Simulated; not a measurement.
# From band curvature to drive current

Plane-wave DFT, PBE, scalar-relativistic PAW potentials, cutoff 420 eV, no spin-orbit coupling; no spin polarisation. Relaxed crystals whose conduction band edge is a single valley at Γ; masses by central differences along the Cartesian axes of the standard setting.

```tsv
crystal	gap (eV)	gap kind	m_x	m_y	m_z (mₑ)
Ga₂Se₃ (Cc)	1.04	direct	0.16	0.162	0.124
AlN (P6_3/mmc)	3.25	direct	0.3	0.3	0.315
NaMgAs (P4/nmm)	0.95	indirect	0.0926	0.0926	0.16
TiO₂ (P4_2/mnm)	1.86	direct	1.16	1.16	0.577
InP (F-43m)	0.44	direct	0.039	0.039	0.039
InGaO₃ (P6_3/mmc)	1.34	indirect	0.19	0.19	0.16
```

Problem. Take a film 7 nm thick, normal along z, current along x, at 300 K. Work out the injection velocity, the density-of-states capacitance and the confinement shift.

Solution. For a non-degenerate gas v_T = √(2k_BT/πm_x) = 5.38×10⁶ cm/s ÷ √(m_x/mₑ); one valley with both spins has C_Q = e²√(m_x m_y)/πħ² = 66.9 μF/cm² × √(m_x m_y)/mₑ; hard walls lift the first subband by ħ²π²/(2m_z t²) = 376 meV nm² ÷ (t² m_z/mₑ).
| crystal | v_T (10⁷ cm/s) | C_Q (μF/cm²) | shift (meV) |
| --- | --- | --- | --- |
| Ga₂Se₃ (Cc) | 1.34 | 10.8 | 62 |
| AlN (P6_3/mmc) | 0.98 | 20.1 | 24 |
| NaMgAs (P4/nmm) | 1.77 | 6.2 | 48 |
| TiO₂ (P4_2/mnm) | 0.50 | 77.6 | 13 |
| InP (F-43m) | 2.72 | 2.6 | 197 |
| InGaO₃ (P6_3/mmc) | 1.23 | 12.7 | 48 |

Problem. With a gate oxide of 1 nm equivalent thickness (3.45 μF/cm²), which gives the most current per gate overdrive in the ballistic limit?

Solution. The gate capacitance is the series value C_G = 1/(1/C_ox + 1/C_Q), and the current goes as C_G v_T: InP (F-43m) 1.00, NaMgAs (P4/nmm) 0.97, Ga₂Se₃ (Cc) 0.87, InGaO₃ (P6_3/mmc) 0.83, AlN (P6_3/mmc) 0.71, TiO₂ (P4_2/mnm) 0.41 (relative). For an isotropic mass C_G v_T peaks where C_Q = C_ox, at about 0.05 mₑ. This measure doesn't part those within 10 % of the top value: InP (F-43m), NaMgAs (P4/nmm). C_Q is the degenerate value and v_T the non-degenerate one; at high drain bias only forward-going states fill, which halves C_Q, while degeneracy raises the velocity, so values within about 10 % of each other aren't ranked. Scattering and the charge centroid are left out, and so are side valleys, which confinement lifts less and can make the lowest. Members with gaps over 3 eV here are hard to dope and contact. Compounds of alkali metals are ruled out in practice, since their ions drift in the gate field. In oxides whose conduction band is of d states, electrons tend to self-trap as polarons, and the band mass says little. Where the shift is under 25 meV (AlN (P6_3/mmc), TiO₂ (P4_2/mnm)) higher subbands (the second lies three shifts above the first) fill in part at 300 K, so C_Q is larger than given. Where the shift is over a third of the gap (InP (F-43m)) the band isn't parabolic that far up, so the true shift is smaller and the mass larger. Semilocal functionals give gaps too small and so, as a rule, masses too light.

Cost: about 23 core-minutes for the runs cited, on Intel Xeon Platinum 8488C (Sapphire Rapids), Arm Neoverse V1, Arm Neoverse V2 (shared hosts).